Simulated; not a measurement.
Runs of the program on Sn2Pt. It takes space group Fm-3m (No. 225, cubic). Conventional cell: a = 6.425 Å, b = 6.425 Å, c = 6.425 Å, α = 90.00°, β = 90.00°, γ = 90.00°. Pt (site symmetry m-3m) has 8 Sn at 2.78 Å as nearest neighbours. Sn (site symmetry -43m) has 4 Pt at 2.78 Å as nearest neighbours.

| task | level | k mesh | cutoff (eV) | points for each segment of the path | gap on the mesh (eV) | V0 of scaled cells (Å³/atom) | B0 (GPa) |
| --- | --- | --- | --- | --- | --- | --- | --- |
| phonons | LDA | 5 × 5 × 5 | 420 | - | none | - | - |
| band structure | PBEsol | 7 × 7 × 7 | 420 | 14 | none | - | - |
| equation of state | r2SCAN | 7 × 7 × 7 | 500 | - | - | 22.73 | (a) |
| equation of state | LDA | 7 × 7 × 7 | 420 | - | - | 21.93 | (b) |
| equation of state | PBEsol | 7 × 7 × 7 | 420 | - | - | 22.43 | 110 |

Alike in all rows: potentials or basis built-in PAW; no spin polarisation; cell as given; smearing fermi-dirac 0.05 eV.

Problem. Fill in the values left out.

Solution. (a) 109; (b) 117.

Caveats: the PAW data sets come from PBE, with cores solved anew for the run's functional, which leaves a small shift of forces and pressure.

A k mesh can miss the band edges, and the runs leave out spin-orbit coupling on Pt, Sn.

A gap of «none» marks a metal or a gap under the smearing width.

Not every run made on this cell is shown here.

Wall time of the runs: PBEsol band structure (3 atoms), 5.9 s on one thread; LDA phonon run, 7.3 s on one thread; PBEsol equation of state (3 atoms), 8.1 s on 2 threads; LDA equation of state (3 atoms), 8.7 s on 2 threads; r2SCAN equation of state (3 atoms), 23 s on 2 threads. They ran on Arm Neoverse V2 or Intel Xeon at 2.3 GHz. This isn't a like-for-like benchmark. The hosts were shared, so the times are rough. The program was a development build.
